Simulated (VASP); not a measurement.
# TiH2 (I4/mmm) in VASP: a series of runs

The runs below take TiH2 through single point, with PBE.

All numbers are computed with VASP 6.6.1; they aren't measurements. Logs are shortened: lines on timing, memory, paths and dates and some standing lists are left out, and cuts for length are marked.

**1. Starting point**

It takes space group I4/mmm (No. 139, tetragonal). Conventional cell: a = 3.193 Å, b = 3.193 Å, c = 4.267 Å, α = 90.00°, β = 90.00°, γ = 90.00°. Around Ti (site symmetry 4/mmm) lie 8 H at 1.92 Å. H (site symmetry -4m2) is surrounded by 4 Ti at 1.92 Å and 2 H at 2.13 Å.

**2. Single point, PBE**

INCAR reads:

```
PREC = Accurate
ENCUT = 500
EDIFF = 1E-6
ISMEAR = 0
SIGMA = 0.05
LREAL = False
LASPH = True
NELM = 100
ALGO = Normal
ISIF = 2
LWAVE = False
LCHARG = False
GGA = PE
ADDGRID = False
```

KPOINTS reads:

```
regular mesh
0
Gamma
  7 7 7
```

POSCAR reads:

```
TiH2
1.0
   -1.5965000000      1.5965000000      2.1335000000
    1.5965000000     -1.5965000000      2.1335000000
    1.5965000000      1.5965000000     -2.1335000000
Ti H
1 2
Direct
    0.0000000000      0.0000000000      0.0000000000
    0.2500000000      0.7500000000      0.5000000000
    0.7500000000      0.2500000000      0.5000000000
```

Potentials or basis: VASP PAW PBE potentials, release 64 (Ti_sv, H).

Started as:

```bash
$ cat potpaw_PBE.64/Ti_sv/POTCAR potpaw_PBE.64/H/POTCAR > POTCAR
$ mpirun -np 1 vasp_std > vasp.out
```

OUTCAR:

```text
PREC = Accurate
   ENCUT = 500
   EDIFF = 1E-6
   ISMEAR = 0
   LREAL = False
   LASPH = True
   NELM = 100
   ISIF = 2
   GGA = PE

 Found     40 irreducible k-points:

 Following reciprocal coordinates:
            Coordinates               Weight
  0.000000  0.000000  0.000000      1.000000
  0.142857  0.000000 -0.000000      8.000000
  0.285714  0.000000 -0.000000      8.000000
  0.428571  0.000000 -0.000000      8.000000
  0.142857  0.142857 -0.000000      8.000000
  0.285714  0.142857 -0.000000     16.000000
   k-points           NKPTS =     40   k-points in BZ     NKDIM =     40   number of bands    NBANDS=     11
   number of dos      NEDOS =    301   number of ions     NIONS =      3
   total plane-waves  NPLWV =  13824
   dimension x,y,z NGX =    24 NGY =   24 NGZ =   24
   dimension x,y,z NGXF=    48 NGYF=   48 NGZF=   48
   ions per type =               1   2
   NGX,Y,Z   is equivalent  to a cutoff of  12.84, 12.84, 12.84 a.u.
   NGXF,Y,Z  is equivalent  to a cutoff of  25.69, 25.69, 25.69 a.u.
 SYSTEM =  unknown system
   PREC   = accura    normal or accurate (medium, high low for compatibility)
   ISTART =      0    job   : 0-new  1-cont  2-samecut
   ICHARG =      2    charge: 1-file 2-atom 10-const
   ISPIN  =      1    spin polarized calculation?
   LNONCOLLINEAR =      F non collinear calculations
   LSORBIT =      F    spin-orbit coupling
   LASPH  =      T    aspherical Exc in radial PAW
   ENCUT  =  500.0 eV  36.75 Ry    6.06 a.u.   5.66  5.66  5.66*2*pi/ulx,y,z
   NELM   =    100;   NELMIN=  2; NELMDL= -5     # of ELM steps
   EDIFF  = 0.1E-05   stopping-criterion for ELM
   LREAL  =      F    real-space projection
   EDIFFG = 0.1E-04   stopping-criterion for IOM
   NSW    =      0    number of steps for IOM
   IBRION =     -1    ionic relax: 0-MD 1-quasi-New 2-CG
   NFREE  =      0    steps in history (QN), initial steepest desc. (CG)
   ISIF   =      2    stress and relaxation
   ISYM   =      2    0-nonsym 1-usesym 2-fastsym
   POTIM  = 0.5000    time-step for ionic-motion
   TEBEG  =    0.0;   TEEND  =   0.0 temperature during run
   PSTRESS=    0.0 pullay stress
   NELECT =      14.0000    total number of electrons
   NUPDOWN=      -1.0000    fix difference up-down
   EMIN   =  10.00;   EMAX   =-10.00  energy-range for DOS
   EFERMI =   0.00;   METHOD = LEGACY
   ISMEAR =     0;   SIGMA  =   0.05  broadening in eV -4-tet -1-fermi 0-gaus
   EFERMI_NEDOS =   21; number of points for ismear=-14 and -15
   IALGO  =     38    algorithm
   IMIX   =      4    mixing-type and parameters
     AMIX     =   0.40;   BMIX     =  1.00
     AMIX_MAG =   1.60;   BMIX_MAG =  1.00
  volume/ion in A,a.u.               =       7.25        48.93
  Fermi-wavevector in a.u.,A,eV,Ry     =   1.413472  2.671076 27.183139  1.997904
  Thomas-Fermi vector in A             =   2.535114
   LORBIT       =      0    0 simple, 1 ext, 2 COOP (PROOUT), +10 PAW based schemes
   GGA     = PE    functional components
   LHFCALC =     F    Hartree Fock is set to
   AEXX    =    0.0000 exact exchange contribution
   IVDW    =     0    specifies the selected vdW correction
   LEPSILON=     F    determine dielectric tensor
   LRPA    =     F    only Hartree local field effects (RPA)
 non-spin polarized calculation
 Gauss-broadening in eV      SIGMA  =   0.05
  energy-cutoff  :      500.00
  volume of cell :       21.75
 maximum number of plane-waves:       559
   NGX = 11   NGY = 11   NGZ = 11

 number of electron      14.0000000 magnetization

 Free energy of the ion-electron system (eV)
  ---------------------------------------------------
  ext. energy  EPLUGINS =         0.00000000
  ---------------------------------------------------
  free energy    TOTEN  =       -16.07576620 eV

  energy without entropy =      -16.07370718  energy(sigma->0) =      -16.07473669

 E-fermi :   7.7427     XC(G=0): -11.5325

 val. band max:        7.7379961149   @ k =  -0.1429   0.1429   0.0000
 cond. band min:       7.7502599611   @ k =   0.1429   0.0000  -0.0000
 fundamental gap:      0.0122638462
 Fermi energy:         7.7426994537

 k-point     1 :       0.0000    0.0000    0.0000
  band No.  band energies     occupation
      1     -49.5397      2.00000
      2     -25.6205      2.00000
      3     -25.6205      2.00000
      4     -25.6095      2.00000
      5      -2.7877      2.00000
      6       7.3785      2.00000
      7       7.3785      2.00000
      8       7.6679      1.96566
      9       8.2377      0.00000
     10       8.9876      0.00000
     11       9.3891      0.00000

 k-point     2 :       0.1429    0.0000   -0.0000
  band No.  band energies     occupation
      1     -49.5292      2.00000
      2     -25.6920      2.00000
      3     -25.6324      2.00000
      4     -25.6199      2.00000
      5      -2.2984      2.00000
      6       5.3829      2.00000
      7       7.5419      2.00000
      8       7.7503      0.83067
      9       8.9338      0.00000
     10       9.2665      0.00000
     11      10.6330      0.00000

 k-point     3 :       0.2857    0.0000   -0.0000
  band No.  band energies     occupation
      1     -49.5055      2.00000
      2     -25.8573      2.00000
      3     -25.6588      2.00000
      4     -25.6351      2.00000
      5      -1.0434      2.00000
      6       3.6249      2.00000
      7       7.5861      1.99999
      8       7.9437      0.00000
      9       9.2746      0.00000
     10       9.3393      0.00000
     11      12.6247      0.00000

 k-point     4 :       0.4286    0.0000   -0.0000
  band No.  band energies     occupation
      1     -49.4863      2.00000
      2     -25.9869      2.00000
      3     -25.6799      2.00000
      4     -25.6471      2.00000
      5       0.2252      2.00000
      6       2.6775      2.00000
      7       7.3941      2.00000
      8       7.8249      0.02007
      9       9.8064      0.00000
     10       9.9548      0.00000
     11      12.6289      0.00000

 k-point     5 :       0.1429    0.1429   -0.0000
  band No.  band energies     occupation
      1     -49.5138      2.00000
      2     -25.7786      2.00000
      3     -25.6725      2.00000
      4     -25.6270      2.00000
      5      -1.5160      2.00000
      6       4.1045      2.00000
      7       7.5981      1.99996
      8       8.0171      0.00000
      9       8.7836      0.00000
     10       9.4258      0.00000
     11      12.2012      0.00000

 k-point     6 :       0.2857    0.1429   -0.0000
  band No.  band energies     occupation
      1     -49.4918      2.00000
      2     -25.9054      2.00000
      3     -25.7170      2.00000
      4     -25.6458      2.00000
      5      -0.1553      2.00000
      6       2.9113      2.00000
      7       7.2456      2.00000
      8       8.1630      0.00000
      9       9.0450      0.00000
     10      10.0920      0.00000
     11      13.0253      0.00000

 [... further k-points ...]

------------------------ aborting loop because EDIFF is reached ----------------------------------------

  FORCE on cell =-STRESS in cart. coord.  units (eV):
  Direction    XX          YY          ZZ          XY          YZ          ZX
  --------------------------------------------------------------------------------------
  -------------------------------------------------------------------------------------
  Total       -0.0955489     -0.0955489     -0.2708229      0.0000000      0.0000000      0.0000000
  in kB       -7.0379416     -7.0379416    -19.9482805      0.0000000      0.0000000      0.0000000
  external PRESSURE =     -11.3413879 kB  Pullay stress =       0.0000000 kB

 VOLUME and BASIS-vectors are now :
 -----------------------------------------------------------------------------
  energy-cutoff  :      500.00
  volume of cell :       21.75
      direct lattice vectors                 reciprocal lattice vectors
    -1.596500000  1.596500000  2.133500000     0.000000000  0.313185092  0.234356691
     1.596500000 -1.596500000  2.133500000     0.313185092  0.000000000  0.234356691
     1.596500000  1.596500000 -2.133500000     0.313185092  0.313185092  0.000000000

 POSITION                                       TOTAL-FORCE (eV/Angst)
 -----------------------------------------------------------------------------------
      0.00000      0.00000      0.00000        -0.000000      0.000000     -0.000000
      1.59650     -0.00000      1.06675         0.000000     -0.000000     -0.000000
     -0.00000      1.59650      1.06675        -0.000000      0.000000      0.000000
 -----------------------------------------------------------------------------------
    total drift:                                0.000000      0.000000      0.000000

  FREE ENERGIE OF THE ION-ELECTRON SYSTEM (eV)
  ---------------------------------------------------
  free  energy   TOTEN  =       -16.0757661952 eV

  energy  without entropy=      -16.0737071761  energy(sigma->0) =      -16.07473669
```

It took 7.2 s on 1 thread of Intel Xeon Platinum 8259CL at 2.50GHz (Skylake/Cascade Lake), shared host; peak memory 0.14 GiB.

These settings aren't checked as converged: the numbers below hold their error.

What came out:

| Property | Result |
| --- | --- |
| Free energy | -16.0758 eV |
| Pressure | -1.1 GPa |
| Band gap on the k mesh | none (metal or under the smearing width) |

Caveat: the k mesh is coarse (spacing up to 0.40 Å⁻¹), so the values aren't converged.

**3. Single point, PBE**

INCAR is that of step 2.

KPOINTS is that of step 2.

POSCAR reads:

```
TiH2
1.0
   -1.5965000000      1.5965000000      2.1335000000
    1.5965000000     -1.5965000000      2.1335000000
    1.5965000000      1.5965000000     -2.1335000000
Ti H
1 2
Direct
   -0.0329690000     -0.0137000000      0.0022820000
    0.2287160000      0.7061570000      0.4564210000
    0.7550010000      0.2763270000      0.5215660000
```

Potentials or basis: VASP PAW PBE potentials, release 64 (Ti_sv, H).

Started as:

```bash
$ cat potpaw_PBE.64/Ti_sv/POTCAR potpaw_PBE.64/H/POTCAR > POTCAR
$ mpirun -np 1 vasp_std > vasp.out
```

Run time: 22 s. Hardware: 1 thread of Intel Xeon Platinum 8259CL at 2.50GHz (Skylake/Cascade Lake), shared host; peak memory 0.17 GiB.

The run converged, but some of its settings lie outside the range that counts as converged, so its numbers aren't taken as properties of the crystal.

Results:

| Item | Value |
| --- | --- |
| Free energy | -15.9798 eV |
| Pressure | 0.0 GPa |
| Largest force | 0.750 eV/Å |
| Band gap on the k mesh | none (metal or under the smearing width) |

Caveat: the k mesh is coarse (spacing up to 0.40 Å⁻¹), so the values aren't converged.

**4. Single point, PBE**

Changes to INCAR since step 3:

```diff
@@ -1,2 +1,2 @@
-PREC = Accurate
+PREC = Low
 ENCUT = 500
```

KPOINTS is that of step 3.

POSCAR reads:

```
TiH2
1.0
   -1.5965000000      1.5965000000      2.1335000000
    1.5965000000     -1.5965000000      2.1335000000
    1.5965000000      1.5965000000     -2.1335000000
Ti H
1 2
Direct
    0.0000000000      0.0000000000      0.0000000000
    0.2500000000      0.7500000000      0.5000000000
    0.7500000000      0.2500000000      0.5000000000
```

Started as:

```bash
$ cat potpaw_PBE.64/Ti_sv/POTCAR potpaw_PBE.64/H/POTCAR > POTCAR
$ mpirun -np 1 vasp_std > vasp.out
```

It took 5.8 s on 1 thread of Intel Xeon Platinum 8259CL at 2.50GHz (Skylake/Cascade Lake), shared host; peak memory 0.11 GiB.

These settings aren't checked as converged: the numbers below hold their error.

What came out:

* Free energy: -16.0775 eV
* Pressure: -1.1 GPa
* Band gap on the k mesh: none (metal or under the smearing width)

Caveat: the k mesh is coarse (spacing up to 0.40 Å⁻¹), so the values aren't converged.

**5. For comparison**

An earlier run on the cell as given: functional PBE; potentials or basis VASP PAW PBE potentials, release 64 (Ti_sv, H); cutoff 520 eV; k mesh 12 × 12 × 12; occupations fermi-dirac, width 0.05 eV; no spin polarisation.

* Pressure: -1.0 GPa
* Band gap on the k mesh: none (metal or under the smearing width)
